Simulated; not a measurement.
Here is a calculation.

File input.yaml:

```yaml
crystal:
  lattice:
    - [1.61742925, -2.2736268592, 0.0]
    - [1.61742925, 2.2736268592, 0.0]
    - [0.0, 0.0, 4.5984946638]
  atoms:
    - { symbol: W, position: [0.5, 0.5, 0.5] }
    - { symbol: Nb, position: [0.0, 0.0, 0.0] }
kpoints:
  mp_grid: { grid: [10, 10, 6] }
  band_path:
    path:
      - [0.0, 0.0, 0.0]
      - [0.3765179691, 0.3765179691, 0.0]
      - [0.0, 0.5, 0.0]
      - [0.0, 0.5, 0.5]
      - [0.3765179691, 0.3765179691, 0.5]
      - [0.0, 0.0, 0.5]
      - [0.0, 0.0, 0.0]
      - [-0.5, 0.5, 0.0]
    npoints: 10
scf:
  occupations: { method: fermi_dirac, width: 0.05 }
hamiltonian:
  xc: pbesol
  pseudopotentials: { kind: all_electron, datasets: crystal }
output:
  forces: true
  stress: true
  eigenvalues: true
```

Potentials or basis: all-electron PAW datasets made for the crystal.

Command:

```bash
$ dft run input.yaml --threads 1 --pin off --max-ram 3072MiB --backend cpu --events-out ev --progress --plain --runs-dir out
```

(1) Estimate the pressure.

(2) Estimate the band gap along the path.

Results:

(1) -6.7 GPa.

(2) none (metal or under the smearing width).

Caveat: spin-orbit coupling is left out, which moves the levels of the heavy elements.

Run time: the PBEsol band structure behind this (2 atoms in its input) took 1.9 min of wall time on one thread of Intel Xeon at 2.5 GHz (Skylake/Cascade Lake), with a peak memory of 0.91 GiB. The host was shared, and the program was a development build.
